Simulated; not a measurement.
**As2Ir: competing structures**

Method: DFT PBE, scalar-relativistic, plane waves, PAW. Settings: cutoff 420 eV, Γ-centred meshes no coarser than 0.19 Å⁻¹ for metals and 0.3 Å⁻¹ for insulators (2π included), Gaussian smearing.

These are static lattice energies at zero pressure. Only the structures computed here compete, so a lower one can exist. For metals, differences of a few meV/atom aren't resolved. Spin–orbit coupling is left out. No run is spin-polarised.

```json
{"#": "1", "started from": "database cell", "space group": "P2_1/c (No. 14)", "atoms": "12", "V (Å³/atom)": "18.0", "ΔE (meV/atom)": "0", "gap on mesh (eV)": "0.82"}
{"#": "2", "started from": "rutile type", "space group": "P4_2/mnm (No. 136)", "atoms": "6", "V (Å³/atom)": "20.6", "ΔE (meV/atom)": "457", "gap on mesh (eV)": "0.00"}
{"#": "3", "started from": "Cu2Sb type, changed", "space group": "P4/nmm (No. 129)", "atoms": "6", "V (Å³/atom)": "18.4", "ΔE (meV/atom)": "602", "gap on mesh (eV)": "0.00"}
{"#": "4", "started from": "CaC2 type", "space group": "I4/mmm (No. 139)", "atoms": "3", "V (Å³/atom)": "17.1", "ΔE (meV/atom)": "879", "gap on mesh (eV)": "0.00"}
```

The lowest structure: Space group P2_1/c (No. 14), monoclinic, a = 6.135 Å, b = 6.143 Å, c = 6.239 Å, β = 113.0°. As on Wyckoff site e (4 atoms of the primitive cell) is coordinated by 3 Ir at 2.45–2.47 Å and 1 As at 2.49 Å; around As on Wyckoff site e (4 atoms of the primitive cell) lie 1 As at 2.49 Å and 3 Ir at 2.52–2.54 Å; around Ir lie 6 As at 2.45–2.54 Å and 1 Ir at 2.98 Å. Its energy against the elements is -0.467 eV/atom. Formation energies are uncorrected and refer to the lowest elemental structures computed at the same level.

```cif
data_structure
_symmetry_space_group_name_H-M 'P2_1/c'
_symmetry_Int_Tables_number 14
_cell_length_a 6.1345
_cell_length_b 6.1427
_cell_length_c 6.2394
_cell_angle_alpha 90.000
_cell_angle_beta 112.995
_cell_angle_gamma 90.000
_cell_volume 216.43
loop_
_atom_site_label
_atom_site_type_symbol
_atom_site_symmetry_multiplicity
_atom_site_Wyckoff_symbol
_atom_site_fract_x
_atom_site_fract_y
_atom_site_fract_z
_atom_site_occupancy
As1 As 4 e 0.33857 0.37044 0.18464 1
As2 As 4 e 0.15395 0.62676 0.37493 1
Ir1 Ir 4 e 0.27256 0.00013 0.29231 1
```

The second: Space group P4_2/mnm (No. 136), tetragonal, a = 5.621 Å, c = 3.905 Å. As has 3 Ir at 2.43–2.49 Å; Ir has 6 As at 2.43–2.49 Å.

Timing: 8 of the runs behind this took 3.1 s to 4.2 min of wall time each (median 76 s), on 1 to 4 threads of various Arm Neoverse and Intel Xeon processors (where recorded). Launch command of the longest: `dft run input.yaml --threads 1 --pin off --max-ram 2560MiB --backend cpu --events-out ev --progress --plain --runs-dir out`. Some hosts were shared with other jobs. The program was a development build.
